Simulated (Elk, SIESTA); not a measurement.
Given: the input of a run of SIESTA 5.4.2 on BiTe. Atoms were shifted at random by some hundredths of an Å from the given cell, which wasn't relaxed again for these runs. The cell comes from a database or a generator and needn't be the stable form of this composition.

BiTe.fdf

```
SystemName                      BiTe
SystemLabel                     BiTe
NumberOfSpecies                 2
NumberOfAtoms                   2
%block ChemicalSpeciesLabel
  1  83 Bi
  2  52 Te
%endblock ChemicalSpeciesLabel

LatticeConstant                 1.0 Ang
%block LatticeVectors
     2.4227077728     1.3987509848     3.3172919545
    -2.4227077728     1.3987509848     3.3172919545
     0.0000000000    -2.7975019696     3.3172919545
%endblock LatticeVectors
AtomicCoordinatesFormat         Fractional
%block AtomicCoordinatesAndAtomicSpecies
     0.5044880000     0.4998580000     0.4976060000  1  Bi
    -0.0054950000     0.0073700000     0.0047280000  2  Te
%endblock AtomicCoordinatesAndAtomicSpecies

%block kgrid.MonkhorstPack
    7   0   0  0.0
    0   7   0  0.0
    0   0   7  0.0
%endblock kgrid.MonkhorstPack
XC.Functional                   GGA
XC.Authors                      PBEsol
PAO.BasisSize                   DZP
PAO.EnergyShift                 0.003 Ry
Mesh.Cutoff                     500 Ry
OccupationFunction              FD
ElectronicTemperature           0.05 eV
MaxSCFIterations                120
SCF.MustConverge                false
SCF.Mixer.Method                Pulay
SCF.Mixer.Weight                0.25
SCF.Mixer.History               8
SCF.DM.Tolerance                5.0e-05
SCF.H.Tolerance                 1.0e-03 eV
WriteForces                     true
Charge.Mulliken                 end
%block PAO.Basis
  Bi 4
  n=6 0 2
    5.772 0.000
  n=6 1 2
    8.065 0.000
  n=5 2 2
    3.889 0.000
  n=6 2 1
    8.065
  Te 4
  n=5 0 2
    5.613 0.000
  n=5 1 2
    7.253 0.000
  n=4 2 2
    3.260 0.000
  n=5 2 1
    7.253
%endblock PAO.Basis
```

Potentials or basis: PseudoDojo 0.4 standard (PBEsol files), converted to PSML, two zetas on semicore shells, DZP (energy shift 0.003 Ry; two zetas on semicore shells).

Command:

```bash
$ siesta < BiTe.fdf > BiTe.out 2>&1
```

Q: Set up the same calculation for Elk 11.2.3 (patched build). Potentials or basis there: all-electron APW+lo, large basis.

A: As run (cutoffs and basis follow the program's own potentials, and thresholds, step limits or extra output files can differ):

File elk.in:

```
tasks
  0

xctype
  22

rgkmax
  10.0

gmaxvr
  20.0

lmaxapw
  10

lmaxo
  10

nrmtscf
  1.5

nxlo
  2

lorbcnd
  .true.

nempty
  8

epspot
  1e-06

epsengy
  1e-05

maxscl
  120

stype
  3

swidth
  0.001837466

tforce
  .true.

sppath
  './'

avec
  4.57825417059 2.64325627782 6.26877326943
  -4.57825417059 2.64325627782 6.26877326943
  0.00000000000 -5.28651255565 6.26877326943

atoms
  2
  'Bi.in'
  1
  0.5044880000 0.4998580000 0.4976060000   0.000 0.000 0.000
  'Te.in'
  1
  -0.0054950000 0.0073700000 0.0047280000   0.000 0.000 0.000

ngridk
  7 7 7
```

Bi.in

```
 'Bi'                                       : spsymb
 'bismuth'                                  : spname
  -83.0000                                  : spzn
   380947.9285                              : spmass
  0.219529E-06    2.8000    49.7254    700    : rminsp, rmt, rmaxsp, nrmt
  24                                        : nstsp
   1   0   1   2.00000  T                   : nsp, lsp, ksp, occsp, spcore
   2   0   1   2.00000  T
   2   1   1   2.00000  T
   2   1   2   4.00000  T
   3   0   1   2.00000  T
   3   1   1   2.00000  T
   3   1   2   4.00000  T
   3   2   2   4.00000  T
   3   2   3   6.00000  T
   4   0   1   2.00000  T
   4   1   1   2.00000  T
   4   1   2   4.00000  T
   4   2   2   4.00000  T
   4   2   3   6.00000  T
   4   3   3   6.00000  T
   4   3   4   8.00000  T
   5   0   1   2.00000  T
   5   1   1   2.00000  T
   5   1   2   4.00000  T
   5   2   2   4.00000  F
   5   2   3   6.00000  F
   6   0   1   2.00000  F
   6   1   1   1.00000  F
   6   1   2   2.00000  F
   1                                        : apword
    0.1500   0  F                           : apwe0, apwdm, apwve
   0                                        : nlx
   5                                        : nlorb
   0   2                                    : lorbl, lorbord
    0.1500   0  F                           : lorbe0, lorbdm, lorbve
    0.1500   1  F
   1   2                                    : lorbl, lorbord
    0.1500   0  F                           : lorbe0, lorbdm, lorbve
    0.1500   1  F
   2   2                                    : lorbl, lorbord
    0.1500   0  F                           : lorbe0, lorbdm, lorbve
    0.1500   1  F
   2   2                                    : lorbl, lorbord
    0.1500   0  F                           : lorbe0, lorbdm, lorbve
   -0.9498   0  T
   0   2                                    : lorbl, lorbord
    0.1500   0  F                           : lorbe0, lorbdm, lorbve
   -0.5393   0  T
```

The input Te.in:

```
 'Te'                                       : spsymb
 'tellurium'                                : spname
  -52.0000                                  : spzn
   232600.5708                              : spmass
  0.277350E-06    2.6000    40.9670    600    : rminsp, rmt, rmaxsp, nrmt
  17                                        : nstsp
   1   0   1   2.00000  T                   : nsp, lsp, ksp, occsp, spcore
   2   0   1   2.00000  T
   2   1   1   2.00000  T
   2   1   2   4.00000  T
   3   0   1   2.00000  T
   3   1   1   2.00000  T
   3   1   2   4.00000  T
   3   2   2   4.00000  T
   3   2   3   6.00000  T
   4   0   1   2.00000  T
   4   1   1   2.00000  T
   4   1   2   4.00000  T
   4   2   2   4.00000  F
   4   2   3   6.00000  F
   5   0   1   2.00000  F
   5   1   1   2.00000  F
   5   1   2   2.00000  F
   1                                        : apword
    0.1500   0  F                           : apwe0, apwdm, apwve
   0                                        : nlx
   5                                        : nlorb
   0   2                                    : lorbl, lorbord
    0.1500   0  F                           : lorbe0, lorbdm, lorbve
    0.1500   1  F
   1   2                                    : lorbl, lorbord
    0.1500   0  F                           : lorbe0, lorbdm, lorbve
    0.1500   1  F
   2   2                                    : lorbl, lorbord
    0.1500   0  F                           : lorbe0, lorbdm, lorbve
    0.1500   1  F
   2   2                                    : lorbl, lorbord
    0.1500   0  F                           : lorbe0, lorbdm, lorbve
   -1.5022   0  T
   0   2                                    : lorbl, lorbord
    0.1500   0  F                           : lorbe0, lorbdm, lorbve
   -0.5594   0  T
```

Potentials or basis: APW+lo converged.

Launch:

```console
$ OMP_NUM_THREADS=2 elk
```

Both were run:

|  | SIESTA | Elk |
| --- | --- | --- |
| Largest force | 0.117 eV/Å | 0.085 eV/Å |

Wall times with 2 atoms in the input: PBEsol single point in SIESTA, 22 s on one thread, on Arm Neoverse V2. The hosts were shared, so the times are rough.
